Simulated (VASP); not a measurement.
# HCl (Fmmm) in VASP: notebook

Runs on HCl. Level: LDA. Tasks: single point.

Program: VASP 6.6.1. These are calculated values, not measurements. Logs are shortened: lines on timing, memory, paths and dates and some standing lists are left out, and cuts for length are marked.

## 1. The crystal as given

Symmetry: Fmmm, No. 69, orthorhombic system. Conventional cell: a = 5.030 Å, b = 5.350 Å, c = 5.710 Å, α = 90.00°, β = 90.00°, γ = 90.00°. Cl (site symmetry mmm) has 6 H at 2.52 to 2.85 Å as nearest neighbours. Around H (site symmetry mmm) lie 6 Cl at 2.52 to 2.85 Å.

## 2. Single point, LDA

INCAR

```
SYSTEM = HCl
PREC = Accurate ; ENCUT = 900
EDIFF = 1E-6 ; ISMEAR = 0
SIGMA = 0.05 ; LREAL = .FALSE.
LASPH = .TRUE. ; NELM = 100
ALGO = Normal ; ISIF = 2
LWAVE = .FALSE. ; LCHARG = .FALSE.
GGA = CA ; NBANDS = 11
ADDGRID = .FALSE.
```

KPOINTS

```
regular mesh
0
G
  6 6 6
  0 0 0
```

POSCAR

```
HCl
1.0
    0.0000000000      2.6750000000      2.8550000000
    2.5150000000      0.0000000000      2.8550000000
    2.5150000000      2.6750000000      0.0000000000
Cl H
1 1
Direct
    0.5000000000      0.5000000000      0.5000000000
    0.0000000000      0.0000000000      0.0000000000
```

Potentials or basis: VASP PAW LDA potentials, release 64 (Cl, H).

On the command line:

```bash
$ cat potpaw_LDA.64/Cl/POTCAR potpaw_LDA.64/H/POTCAR > POTCAR
$ mpirun -np 1 vasp_std > vasp.out
```

OUTCAR:

```text
SYSTEM = HCl
   PREC = Accurate
   ENCUT = 900
   EDIFF = 1E-6
   ISMEAR = 0
   LREAL = .FALSE.
   LASPH = .TRUE.
   NELM = 100
   ISIF = 2
   GGA = CA

 Found     46 irreducible k-points:

 Following reciprocal coordinates:
            Coordinates               Weight
  0.000000  0.000000  0.000000      1.000000
  0.166667 -0.000000 -0.000000      8.000000
  0.333333 -0.000000 -0.000000      8.000000
  0.500000 -0.000000 -0.000000      4.000000
  0.166667  0.166667  0.000000      2.000000
  0.333333  0.166667  0.000000      8.000000
   k-points           NKPTS =     46   k-points in BZ     NKDIM =     46   number of bands    NBANDS=     11
   number of dos      NEDOS =    301   number of ions     NIONS =      2
   total plane-waves  NPLWV =  57600
   dimension x,y,z NGX =    40 NGY =   40 NGZ =   36
   dimension x,y,z NGXF=    80 NGYF=   80 NGZF=   72
   ions per type =               1   1
   NGX,Y,Z   is equivalent  to a cutoff of  17.00, 17.48, 16.30 a.u.
   NGXF,Y,Z  is equivalent  to a cutoff of  33.99, 34.96, 32.60 a.u.
 SYSTEM =  HCl
   PREC   = accura    normal or accurate (medium, high low for compatibility)
   ISTART =      0    job   : 0-new  1-cont  2-samecut
   ICHARG =      2    charge: 1-file 2-atom 10-const
   ISPIN  =      1    spin polarized calculation?
   LNONCOLLINEAR =      F non collinear calculations
   LSORBIT =      F    spin-orbit coupling
   LASPH  =      T    aspherical Exc in radial PAW
   ENCUT  =  900.0 eV  66.15 Ry    8.13 a.u.   9.57  9.31  8.98*2*pi/ulx,y,z
   NELM   =    100;   NELMIN=  2; NELMDL= -5     # of ELM steps
   EDIFF  = 0.1E-05   stopping-criterion for ELM
   LREAL  =      F    real-space projection
   EDIFFG = 0.1E-04   stopping-criterion for IOM
   NSW    =      0    number of steps for IOM
   IBRION =     -1    ionic relax: 0-MD 1-quasi-New 2-CG
   NFREE  =      0    steps in history (QN), initial steepest desc. (CG)
   ISIF   =      2    stress and relaxation
   ISYM   =      2    0-nonsym 1-usesym 2-fastsym
   POTIM  = 0.5000    time-step for ionic-motion
   TEBEG  =    0.0;   TEEND  =   0.0 temperature during run
   PSTRESS=    0.0 pullay stress
   NELECT =       8.0000    total number of electrons
   NUPDOWN=      -1.0000    fix difference up-down
   EMIN   =  10.00;   EMAX   =-10.00  energy-range for DOS
   EFERMI =   0.00;   METHOD = LEGACY
   ISMEAR =     0;   SIGMA  =   0.05  broadening in eV -4-tet -1-fermi 0-gaus
   EFERMI_NEDOS =   21; number of points for ismear=-14 and -15
   IALGO  =     38    algorithm
   IMIX   =      4    mixing-type and parameters
     AMIX     =   0.40;   BMIX     =  1.00
     AMIX_MAG =   1.60;   BMIX_MAG =  1.00
  volume/ion in A,a.u.               =      19.21       129.62
  Fermi-wavevector in a.u.,A,eV,Ry     =   0.970373  1.833740 12.811579  0.941624
  Thomas-Fermi vector in A             =   2.100503
   LORBIT       =      0    0 simple, 1 ext, 2 COOP (PROOUT), +10 PAW based schemes
   GGA     = CA    functional components
   LHFCALC =     F    Hartree Fock is set to
   AEXX    =    0.0000 exact exchange contribution
   IVDW    =     0    specifies the selected vdW correction
   LEPSILON=     F    determine dielectric tensor
   LRPA    =     F    only Hartree local field effects (RPA)
 non-spin polarized calculation
 Gauss-broadening in eV      SIGMA  =   0.05
  energy-cutoff  :      900.00
  volume of cell :       38.41
 maximum number of plane-waves:      2372
 NGX is ok and might be reduce to    40
   NGX = 19   NGY = 19   NGZ = 17

 number of electron       8.0000000 magnetization

 Free energy of the ion-electron system (eV)
  ---------------------------------------------------
  ext. energy  EPLUGINS =         0.00000000
  ---------------------------------------------------
  free energy    TOTEN  =        -3.75622595 eV

  energy without entropy =       -3.75509043  energy(sigma->0) =       -3.75565819

 E-fermi :  -1.9833     XC(G=0):  -8.2951

 val. band max:       -2.0253489057   @ k =   0.1667  -0.0000  -0.0000
 cond. band min:      -1.9816552668   @ k =   0.0000   0.0000   0.0000
 fundamental gap:      0.0436936389
 Fermi energy:        -1.9833445858

 k-point     1 :       0.0000    0.0000    0.0000
  band No.  band energies     occupation
      1     -15.1436      2.00000
      2      -2.1396      1.99999
      3      -1.9817      0.96189
      4      -1.9635      0.57509
      5      -1.9161      0.05722
      6       9.2793      0.00000
      7      10.1145      0.00000
      8      10.6401      0.00000
      9      11.0930      0.00000
     10      12.6267      0.00000
     11      13.6834      0.00000

 k-point     2 :       0.1667   -0.0000   -0.0000
  band No.  band energies     occupation
      1     -15.0307      2.00000
      2      -3.5844      2.00000
      3      -2.0713      1.98710
      4      -2.0253      1.76519
      5      -0.5689      0.00000
      6       8.2923      0.00000
      7      10.0017      0.00000
      8      10.3799      0.00000
      9      11.1158      0.00000
     10      11.9675      0.00000
     11      12.6238      0.00000

 k-point     3 :       0.3333   -0.0000   -0.0000
  band No.  band energies     occupation
      1     -14.7881      2.00000
      2      -4.8470      2.00000
      3      -2.2117      2.00000
      4      -2.1113      1.99970
      5       0.4392      0.00000
      6       6.5182      0.00000
      7       9.1435      0.00000
      8      10.1826      0.00000
      9      11.2895      0.00000
     10      13.4503      0.00000
     11      13.6612      0.00000

 k-point     4 :       0.5000   -0.0000   -0.0000
  band No.  band energies     occupation
      1     -14.6569      2.00000
      2      -5.3442      2.00000
      3      -2.2971      2.00000
      4      -2.1333      1.99998
      5       0.8247      0.00000
      6       5.7948      0.00000
      7       8.7136      0.00000
      8       9.6765      0.00000
      9      12.3943      0.00000
     10      14.8128      0.00000
     11      15.6918      0.00000

 k-point     5 :       0.1667    0.1667    0.0000
  band No.  band energies     occupation
      1     -15.0233      2.00000
      2      -3.2194      2.00000
      3      -2.3030      2.00000
      4      -2.0909      1.99765
      5      -0.9313      0.00000
      6       8.1905      0.00000
      7       9.1376      0.00000
      8      11.2698      0.00000
      9      11.3862      0.00000
     10      12.2376      0.00000
     11      14.4129      0.00000

 k-point     6 :       0.3333    0.1667    0.0000
  band No.  band energies     occupation
      1     -14.8414      2.00000
      2      -4.1611      2.00000
      3      -2.4562      2.00000
      4      -2.2540      2.00000
      5      -0.3708      0.00000
      6       7.4716      0.00000
      7       8.7917      0.00000
      8      11.0595      0.00000
      9      11.8906      0.00000
     10      12.8469      0.00000
     11      14.2677      0.00000

 [... further k-points ...]

------------------------ aborting loop because EDIFF is reached ----------------------------------------

  FORCE on cell =-STRESS in cart. coord.  units (eV):
  Direction    XX          YY          ZZ          XY          YZ          ZX
  --------------------------------------------------------------------------------------
  -------------------------------------------------------------------------------------
  Total       -4.0880227     -2.6770107     -1.7642346      0.0000000      0.0000000      0.0000000
  in kB     -170.5006321   -111.6510499    -73.5815667      0.0000000      0.0000000      0.0000000
  external PRESSURE =    -118.5777496 kB  Pullay stress =       0.0000000 kB

 VOLUME and BASIS-vectors are now :
 -----------------------------------------------------------------------------
  energy-cutoff  :      900.00
  volume of cell :       38.41
      direct lattice vectors                 reciprocal lattice vectors
     0.000000000  2.675000000  2.855000000    -0.198807157  0.186915888  0.175131349
     2.515000000  0.000000000  2.855000000     0.198807157 -0.186915888  0.175131349
     2.515000000  2.675000000  0.000000000     0.198807157  0.186915888 -0.175131349

 POSITION                                       TOTAL-FORCE (eV/Angst)
 -----------------------------------------------------------------------------------
      2.51500      2.67500      2.85500         0.000000      0.000000      0.000000
      0.00000      0.00000      0.00000         0.000000     -0.000000     -0.000000
 -----------------------------------------------------------------------------------
    total drift:                               -0.000000     -0.000000      0.000000

  FREE ENERGIE OF THE ION-ELECTRON SYSTEM (eV)
  ---------------------------------------------------
  free  energy   TOTEN  =        -3.7562259474 eV

  energy  without entropy=       -3.7550904348  energy(sigma->0) =       -3.75565819
```

Run time: 50 s. Hardware: 1 thread of Intel Xeon Platinum 8559C (Emerald Rapids), shared host; peak memory 0.19 GiB.

The run converged, but some of its settings lie outside the range that counts as converged, so its numbers aren't taken as properties of the crystal.

What came out:

| Item | Value |
| --- | --- |
| Free energy | -3.7562 eV |
| Pressure | -11.9 GPa |
| Band gap on the k mesh | none (metal or under the smearing width) |

## 3. Single point, LDA

INCAR: that of step 2 with these lines changed.

```diff
@@ -1,3 +1,3 @@
 SYSTEM = HCl
-PREC = Accurate ; ENCUT = 900
+PREC = Accurate ; ENCUT = 520
 EDIFF = 1E-6 ; ISMEAR = 0
```

KPOINTS

```
regular mesh
0
G
  8 8 8
  0 0 0
```

POSCAR is that of step 2.

Potentials or basis: VASP PAW LDA potentials, release 64 (Cl, H).

On the command line:

```bash
$ cat potpaw_LDA.64/Cl/POTCAR potpaw_LDA.64/H/POTCAR > POTCAR
$ mpirun -np 1 vasp_std > vasp.out
```

It took 32 s on 1 thread of Intel Xeon Platinum 8559C (Emerald Rapids), shared host; peak memory 0.15 GiB.

The run converged, but some of its settings lie outside the range that counts as converged, so its numbers aren't taken as properties of the crystal.

Results:

```yaml
Free_energy: -3.7602 eV
Pressure: -11.9 GPa
Band_gap_on_the_k_mesh: none (metal or under the smearing width)
```

## 4. Single point, LDA

INCAR: that of step 3 with these lines changed.

```diff
@@ -1,3 +1,3 @@
 SYSTEM = HCl
-PREC = Accurate ; ENCUT = 520
+PREC = Accurate ; ENCUT = 280
 EDIFF = 1E-6 ; ISMEAR = 0
```

KPOINTS

```
regular mesh
0
G
  11 11 11
  0 0 0
```

POSCAR is that of step 3.

On the command line:

```bash
$ cat potpaw_LDA.64/Cl/POTCAR potpaw_LDA.64/H/POTCAR > POTCAR
$ mpirun -np 1 vasp_std > vasp.out
```

Wall time 29 s (1 thread of Intel Xeon Platinum 8559C (Emerald Rapids), shared host); peak memory 0.14 GiB.

These settings aren't checked as converged: the numbers below hold their error.

Results:

- Free energy: -3.7725 eV
- Band gap on the k mesh: none (metal or under the smearing width)

Caveat: the cutoff is under 1.25 times the usual one of these potentials, so pressure, stress and relaxed cells hold a basis-set (Pulay) error.

## 5. For comparison

An earlier run on the cell as given: functional PBE; potentials or basis VASP PAW PBE potentials, release 64 (Cl, H); cutoff 520 eV; k mesh 9 × 9 × 9; occupations fermi-dirac, width 0.05 eV; no spin polarisation.

- Pressure: -9.3 GPa
- Band gap on the k mesh: none (metal or under the smearing width)
